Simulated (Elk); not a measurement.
Input of an Elk 11.2.3 (patched build) run:

Contents of elk.in:

```
tasks
  0
  21

xctype
  3

rgkmax
  8.0

gmaxvr
  14.0

lmaxapw
  9

lmaxo
  8

nrmtscf
  1.5

nempty
  8

epspot
  1e-06

epsengy
  1e-05

maxscl
  120

stype
  3

swidth
  0.001837466

tforce
  .true.

plot1d
  10 80
  0.0 0.0 0.0
  0.5 0.0 0.5
  0.5 0.25 0.75
  0.375 0.375 0.75
  0.0 0.0 0.0
  0.5 0.5 0.5
  0.625 0.25 0.625
  0.5 0.25 0.75
  0.5 0.5 0.5
  0.375 0.375 0.75

sppath
  './'

avec
  0.00000000000 5.15044855267 5.15044855267
  5.15044855267 0.00000000000 5.15044855267
  5.15044855267 5.15044855267 0.00000000000

atoms
  2
  'Se.in'
  1
  0.5000000000 0.5000000000 0.5000000000   0.000 0.000 0.000
  'Mg.in'
  1
  0.0000000000 0.0000000000 0.0000000000   0.000 0.000 0.000

ngridk
  8 8 8
```

File Se.in:

```
 'Se'                                       : spsymb
 'selenium'                                 : spname
  -34.0000                                  : spzn
   143935.2749                              : spmass
  0.342997E-06    2.4000    37.1314    500    : rminsp, rmt, rmaxsp, nrmt
  12                                        : nstsp
   1   0   1   2.00000  T                   : nsp, lsp, ksp, occsp, spcore
   2   0   1   2.00000  T
   2   1   1   2.00000  T
   2   1   2   4.00000  T
   3   0   1   2.00000  T
   3   1   1   2.00000  T
   3   1   2   4.00000  T
   3   2   2   4.00000  F
   3   2   3   6.00000  F
   4   0   1   2.00000  F
   4   1   1   2.00000  F
   4   1   2   2.00000  F
   1                                        : apword
    0.1500   0  F                           : apwe0, apwdm, apwve
   0                                        : nlx
   5                                        : nlorb
   0   2                                    : lorbl, lorbord
    0.1500   0  F                           : lorbe0, lorbdm, lorbve
    0.1500   1  F
   1   2                                    : lorbl, lorbord
    0.1500   0  F                           : lorbe0, lorbdm, lorbve
    0.1500   1  F
   2   2                                    : lorbl, lorbord
    0.1500   0  F                           : lorbe0, lorbdm, lorbve
    0.1500   1  F
   2   2                                    : lorbl, lorbord
    0.1500   0  F                           : lorbe0, lorbdm, lorbve
   -1.9444   0  T
   0   2                                    : lorbl, lorbord
    0.1500   0  F                           : lorbe0, lorbdm, lorbve
   -0.6402   0  T
```

Contents of Mg.in:

```
 'Mg'                                       : spsymb
 'magnesium'                                : spname
  -12.0000                                  : spzn
   44305.30466                              : spmass
  0.577350E-06    2.2000    43.7580    400    : rminsp, rmt, rmaxsp, nrmt
   5                                        : nstsp
   1   0   1   2.00000  T                   : nsp, lsp, ksp, occsp, spcore
   2   0   1   2.00000  F
   2   1   1   2.00000  F
   2   1   2   4.00000  F
   3   0   1   2.00000  F
   1                                        : apword
    0.1500   0  F                           : apwe0, apwdm, apwve
   0                                        : nlx
  5    : nlorb
   0   2                                    : lorbl, lorbord
    0.1500   0  F                           : lorbe0, lorbdm, lorbve
    0.1500   1  F
   1   2                                    : lorbl, lorbord
    0.1500   0  F                           : lorbe0, lorbdm, lorbve
    0.1500   1  F
   0   2                                    : lorbl, lorbord
    0.1500   0  F                           : lorbe0, lorbdm, lorbve
   -2.9139   0  T
   1   2                                    : lorbl, lorbord
    0.1500   0  F                           : lorbe0, lorbdm, lorbve
   -1.7134   0  T
   2   2
    0.3000   0  F
    0.3000   1  F
```

Potentials or basis: APW+lo.

Run with:

```sh
$ OMP_NUM_THREADS=2 elk
```

Task: Estimate the band gap along the path.

Result: 1.66 eV, indirect (least direct gap 2.38 eV).

Task: Estimate the band gap on the k mesh.

Result: 1.66 eV, indirect (least direct gap 2.38 eV).

Levels at the corners of the path, in eV from the valence-band top:
| point | band 10 | band 11 | band 12 | band 13 | band 14 | band 15 | band 16 | band 17 |
| --- | --- | --- | --- | --- | --- | --- | --- | --- |
| Γ | -13.00 | 0.00 | 0.00 | 0.00 | 2.38 | 7.39 | 7.39 | 7.39 |
| X | -11.57 | -4.27 | -1.79 | -1.79 | 1.66 | 3.91 | 11.61 | 12.03 |
| W | -11.53 | -3.33 | -3.33 | -2.58 | 4.43 | 6.86 | 7.52 | 7.52 |
| K | -11.57 | -3.78 | -3.36 | -1.44 | 2.92 | 6.22 | 8.85 | 9.77 |
| Γ | -13.00 | 0.00 | 0.00 | 0.00 | 2.38 | 7.39 | 7.39 | 7.39 |
| L | -11.88 | -4.98 | -0.58 | -0.58 | 3.71 | 6.02 | 6.02 | 8.45 |
| U | -11.57 | -3.78 | -3.36 | -1.44 | 2.92 | 6.22 | 8.85 | 9.77 |
| W | -11.53 | -3.33 | -3.33 | -2.58 | 4.43 | 6.86 | 7.52 | 7.52 |
| L | -11.88 | -4.98 | -0.58 | -0.58 | 3.71 | 6.02 | 6.02 | 8.45 |
| K | -11.57 | -3.78 | -3.36 | -1.44 | 2.92 | 6.22 | 8.85 | 9.77 |

Run time: the LDA band structure behind this (2 atoms in its input) took 11 s on 2 threads of Arm Neoverse V2. The host was shared with other jobs.
